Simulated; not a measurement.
AlGaN₂ under strains and displacements

Computed with an electronic-structure code, DFT PBE, scalar-relativistic, plane waves, PAW.

Cutoff 420 eV; k points 12×12×6 on the computed 4-atom cell (Γ-centred); Gaussian smearing, width 0.02 eV; no spin polarisation.

Reference cell:

```xyz
4
Lattice="3.1453 0.0000 0.0000 -1.5726 2.7239 0.0000 0.0000 0.0000 5.0969" Properties=species:S:1:pos:R:3 pbc="T T T"
Al    0.0000    0.0000    5.0931
Ga    1.5726    0.9080    2.5340
N     1.5726    0.9080    0.5699
N     0.0000    0.0000    3.2017
```

Each variant moves atoms of this cell by the vectors given, if any (Å), and then applies a symmetric strain (tensor components, Cartesian axes). The reference cell isn't relaxed at this level. Energies are per atom at zero smearing, counted from the lowest variant. Pressure is positive in compression.

1. no strain; moves: N3 (0.117, 0.002, -0.356)
2. strain (xx yy zz yz xz xy, %) -2.71 -2.71 -4.21 0.00 0.00 0.00; moves: Al1 (0.000, 0.000, -0.066); Ga2 (0.000, 0.000, 0.189); N3 (0.000, 0.000, -0.207); N4 (0.000, 0.000, 0.084)
3. strain (xx yy zz yz xz xy, %) 5.50 5.50 -0.50 0.00 0.00 0.00; moves: Al1 (0.000, 0.000, -0.090); Ga2 (0.000, 0.000, -0.109); N3 (0.000, 0.000, 0.098); N4 (0.000, 0.000, 0.101)
4. no strain; moves: Ga2 (0.009, 0.077, -0.046)
5. strain (xx yy zz yz xz xy, %) -3.25 -3.25 -1.75 0.00 0.00 0.00; moves: Al1 (0.000, 0.000, -0.077); Ga2 (0.000, 0.000, 0.139); N3 (0.000, 0.000, -0.111); N4 (0.000, 0.000, 0.049)

```json
{"result": "A", "ΔE (meV/atom)": "0.0", "P (GPa)": "5.40", "largest force (eV/Å)": "1.40", "gap on mesh (eV)": "2.65"}
{"result": "B", "ΔE (meV/atom)": "265.9", "P (GPa)": "-1.92", "largest force (eV/Å)": "4.90", "gap on mesh (eV)": "2.12"}
{"result": "C", "ΔE (meV/atom)": "218.5", "P (GPa)": "11.00", "largest force (eV/Å)": "4.71", "gap on mesh (eV)": "2.24"}
{"result": "D", "ΔE (meV/atom)": "209.3", "P (GPa)": "31.47", "largest force (eV/Å)": "3.52", "gap on mesh (eV)": "3.37"}
{"result": "E", "ΔE (meV/atom)": "360.2", "P (GPa)": "39.88", "largest force (eV/Å)": "5.13", "gap on mesh (eV)": "3.33"}
```

Problem. Which variant gave which result?

Solution. A is 4, B is 3, C is 1, D is 5, E is 2.

Timing: 5 timed runs behind this (PBE single point; inputs of 4 atoms) took 13 to 60 s of wall time each (median 19 s), on one thread (processor not recorded). Launch command: `dft run input.yaml --threads 1 --pin off --max-ram 1331MiB --backend cpu --events-out ev --progress --plain --runs-dir out`. The program was a development build.
